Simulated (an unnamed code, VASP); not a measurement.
**ZrB in VASP and in the unnamed code**

```
CELL_PARAMETERS angstrom
0.00000 2.50958 2.50958
2.50958 0.00000 2.50958
2.50958 2.50958 0.00000
ATOMIC_POSITIONS crystal
Zr 0.00000 0.00000 0.00000
B 0.50000 0.50000 0.50000
```

Alike in both runs: task single point; functional PBEsol; k mesh 14 × 14 × 14; occupations gaussian, width 0.1 eV; no spin polarisation.

```csv
,VASP,unnamed code
version,VASP 6.6.1,unnamed code
potentials or method,"VASP PAW PBE potentials, release 64 (Zr_sv, B)","scalar-relativistic, plane waves, PAW"
plane-wave cutoff (eV),520,420
valence electrons in the cell,15,15
```

The unnamed code gave:

* gap on the k mesh at the Fermi level (eV): none
* pressure (GPa): -13.4

Task: Estimate VASP's values.

Result: gap on the k mesh at the Fermi level (eV): none; pressure (GPa): -13.2.

A gap of «none» marks a metal or a gap that the smearing closes.

Caveats: the PAW data sets were made with another functional, which shifts forces and pressure a little (VASP).

Cost of the runs:

- unnamed code: 2.1 s of wall time on 1 thread of an Arm Neoverse V1, started by `dft run input.yaml --threads 1 --pin off --max-ram 2560MiB --backend cpu --events-out ev --progress --plain --runs-dir out`.

Each run was timed once on a host shared with other jobs, which can slow it. A run may also have computed things that aren't shown. The unnamed code was a development build.
